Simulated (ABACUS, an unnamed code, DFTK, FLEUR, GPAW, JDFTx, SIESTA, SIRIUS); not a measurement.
**YN: programs and potentials compared**

```
CELL_PARAMETERS angstrom
0.00000 2.43850 2.43850
2.43850 0.00000 2.43850
2.43850 2.43850 0.00000
ATOMIC_POSITIONS crystal
Y 0.01193 0.98222 0.01773
N 0.49027 0.50510 0.50827
```

Atoms were shifted at random by some hundredths of an Å from the given cell, which wasn't relaxed again for these runs.

Alike in all runs: task single point; functional PBEsol; k mesh 9 × 9 × 9; occupations fermi-dirac, width 0.05 eV; no spin polarisation; no spin-orbit coupling. Pressure is positive in compression and, in plane waves, holds the error of the finite cutoff.

```tsv
program and potentials	plane-wave cutoff (eV)	notes	pressure (GPa)	largest force (eV/Å)	energy over the undisturbed cell (meV/atom)
SIRIUS, PseudoDojo 0.4.1 PBEsol standard (scalar relativistic)	1152	-	-1.89	0.149	2.40
JDFTx, PseudoDojo-SR-PBEsol-0.4.1-standard with smoothed tails	1143	-	-1.89	0.149	2.40
DFTK, PseudoDojo SR PBEsol 0.4.1 standard (PBEsol)	1143	-	-1.89	0.148	-
SIESTA, files PseudoDojo sr-pbesol-0.4.1-standard, DZP (energy shift 0.003 Ry; two zetas on semicore shells)	-	atomic basis	-0.18	0.206	3.50
GPAW, PAW data sets generated for this functional	800	-	-3.01	0.145	2.34
FLEUR, all-electron, FLAPW	-	-	-	?	?
unnamed code, all-electron LAPW, scalar-relativistic	-	-	-1.87	0.147	-
ABACUS, PseudoDojo NC SR 0.4.1 PBEsol standard, plane waves	1143	-	-1.89	0.148	2.11
```

Problem. Estimate from the other rows what the run with FLEUR, all-electron, FLAPW gave.

Solution. Largest force 0.148 eV/Å; energy over the undisturbed cell 2.37 meV/atom. The other rows, which needn't bracket it: pressure -3.01 to -0.18; largest force 0.145 to 0.206; energy over the undisturbed cell 2.11 to 3.50.

Time and hardware: PBEsol single point in SIESTA, 63 s on one thread. The hosts were shared, so the times are rough. The unnamed code was a development build.
